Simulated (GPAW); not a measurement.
Here is a GPAW 26.7.0 calculation.

run.py

```python
from ase import Atoms
from ase.filters import FrechetCellFilter
from ase.io import write
from ase.optimize import LBFGS
from gpaw import GPAW, PW

atoms = Atoms(['Hg', 'Te'],
              cell=[[0.0, 3.2145, 3.2145],
                    [3.2145, 0.0, 3.2145],
                    [3.2145, 3.2145, 0.0]],
              scaled_positions=[[0.0, 0.0, 0.0],
                                [0.75, 0.75, 0.75]],
              pbc=True)

calc = GPAW(mode=PW(600),
            xc='PBE',
            kpts={'size': (7, 7, 7), 'gamma': True},
            occupations={'name': 'fermi-dirac', 'width': 0.05},
            nbands=18,
            convergence={'density': 1e-05, 'forces': 0.0001},
            maxiter=150,
            txt='gpaw.txt')
atoms.calc = calc
opt = LBFGS(FrechetCellFilter(atoms), trajectory='relax.traj', logfile='-')
done = opt.run(fmax=0.05, steps=40)
calc.write('gs.gpw')
write('result.traj', atoms)
print('Converged:', done)
print('Cell:', atoms.cell.cellpar().round(4))
print('Volume:', round(atoms.get_volume(), 4))
print(atoms.get_scaled_positions().round(5))
```

Potentials or basis: GPAW PAW data sets (gpaw-data 1.2.1), pw.

Launch:

```console
$ OMP_NUM_THREADS=1 python run.py
```

Estimate the relaxed cell.

a = 4.700 Å, b = 4.700 Å, c = 4.700 Å, α = 60.00°, β = 60.00°, γ = 60.00°.

Estimate the space group after relaxing (to 0.05 Å).

F-43m (No. 216).

Predict the band gap on the k mesh.

none (metal or under the smearing width).

Final structure:
```yaml
crystal:
  lattice:
    - [0.00000, 3.32308, 3.32308]
    - [3.32308, 0.00000, 3.32308]
    - [3.32308, 3.32308, 0.00000]
  atoms:
    - { symbol: Hg, position: [0.00000, 0.00000, 0.00000] }
    - { symbol: Te, position: [0.75000, 0.75000, 0.75000] }
```

Caveat: the real-space grid changes only in steps as the cell moves. PBE usually gives volumes a little too large and moduli too small.

The PBE cell relaxation behind this (2 atoms in its input) took 61 s of wall time on one thread of Arm Neoverse V2. The host was shared with other jobs, which can slow a run.
